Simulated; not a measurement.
## TlBi: what symmetry allows forces and stress to be

```xyz
2
Lattice="3.9917 0.0000 0.0000 0.0000 3.9917 0.0000 0.0000 0.0000 3.9917" Properties=species:S:1:pos:R:3 pbc="T T T"
Tl    0.0000    0.0000    0.0000
Bi    1.9959    1.9959    2.3709
```

These are results of an electronic-structure code, DFT PBE, scalar-relativistic, plane waves, PAW, not measurements.

Cutoff 420 eV; k points 10×10×10 on the computed 2-atom cell (Γ-centred); Gaussian smearing, width 0.10 eV; no spin polarisation.

This distorted cell has space group P4mm, with 8 operations.

Q: Without a calculation: in which directions can each atom feel a force?

A: A force must be left unchanged by every operation that keeps its atom in place, so it lies in the space that those operations leave fixed. Atoms that the group maps onto each other feel forces of one size.
```
atom site symmetry operations at the site equivalent to atom allowed force (Cartesian)
 Tl1            4mm                       8                   1   along (0.00, 0.00, 1.00)
 Bi2            4mm                       8                   2   along (0.00, 0.00, 1.00)
```

That leaves 2 independent force components of 6, tied by 1 condition that the forces sum to zero, so 1 remains. A relaxation in this cell that keeps the symmetry moves the atoms in these directions alone.

Q: And the stress tensor?

A: It must be invariant under the point group, which leaves 2 independent components: yz, xz, xy vanish; xx = yy.

Q: Do the computed values obey this?

A: Yes. Forces (eV/Å):
```
Tl1  0.000  0.000  0.481
Bi2  0.000  0.000 -0.481
```

Stress (GPa, compression positive, xx yy zz yz xz xy): 1.62 1.62 -0.64 0.00 0.00 0.00. The program imposes the same operations on density, forces and stress, so this confirms the analysis and is no independent test of the calculation.

Spin–orbit coupling is left out, which can shift energies with elements as heavy as these.

Time and hardware: the PBE single point behind this (2 atoms in its input) took 20 s of wall time on one thread (processor not recorded). Command: `dft run input.yaml --threads 1 --pin off --max-ram 1331MiB --backend cpu --events-out ev --progress --plain --runs-dir out`. The program was a development build.
